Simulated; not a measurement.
## TlF

Level of theory: DFT, r²SCAN, scalar-relativistic, no spin polarisation; plane waves to 500 eV with PAW datasets, 6×6×4 k-mesh, Gaussian smearing of 0.05 eV. The datasets are the program's generated set soft_2.

```
Tl F
1.0
     3.69590    0.00000    0.00000
     0.00000    3.69590    0.00000
     0.00000    0.00000    6.30791
Tl F
2 2
Direct
  0.50000 0.00000 0.25122
  0.00000 0.50000 0.74878
  0.50000 0.00000 0.86708
  0.00000 0.50000 0.13292
```

The chain of runs began from a cell as deposited in COD, expanded in volume.

The cell is relaxed to zero pressure at this level.

```yaml
Space_group: P4/nmm (No. 129)
Volume: 21.54 Å³/atom
Band_gap: 3.30 eV (band path included; the mesh alone gives 3.50 eV)
Smallest_direct_gap: 3.44 eV
Formation_energy_from_the_elements_0_K_uncorrected: -1.88 eV/atom
Shear_modulus_Hill: 9.2 GPa
Young's_modulus: 23 GPa
Poisson's_ratio: 0.27
Elastically_stable: yes
```

Question: Fill in the Bader charges (r²SCAN).

Answer: Tl 0.80; F -0.80 e.

Within 0.6 eV of the edges the projected states are 51 % Tl 6s at the top of the valence band and 85 % Tl 6p at the bottom of the conduction band. 

Bader charges against formal ones: Tl +0.80 (+1), F −0.80 (−1). The cations give up 80 % of the formal charge; Bader charges stay under formal ones because the anions' density reaches into the cations' basins.

**What was measured.** A cell as deposited of tetragonal TlF (space group P4/nmm), temperature not stated, from the Crystallography Open Database (2000), has a, c = 3.783, 6.123 Å and 21.91 Å³/atom.

**Against experiment.** r²SCAN gives 3.696, 6.308 Å and 21.54 Å³/atom, −1.7 % in volume (−0.6 % in length) from the database's cell. The axes miss by −2.3 %, +3.0 %, so errors cancel in the volume. The static lattice lacks zero-point motion and thermal expansion; that covers some of the miss, perhaps all. Spin–orbit coupling, left out, also moves the volume of such heavy elements' compounds.

Semilocal functionals underestimate band gaps, commonly by a third or more. For elements this heavy, spin–orbit coupling would shift levels and gaps; it isn't included here. The structure is layered, and this functional has no dispersion term, so the layers' spacing is poorly fixed, often too long, and so is what hangs on it.

Wall-clock times with 4 atoms in the input, where recorded: r2SCAN fixed-volume relaxation (5 runs), 8.2 to 9.7 s each; r2SCAN single point, 9.6 s; r2SCAN elastic-constant run, 53 s. They ran on 4 threads of Intel Xeon 6975P-C (Granite Rapids). Launch command: `dft run input.yaml --threads 4 --pin off --max-ram 7168MiB --backend cpu --events-out ev --progress --plain --runs-dir out`. Each time covers all that its run computed. The hosts were shared with other jobs. The program was a development build.
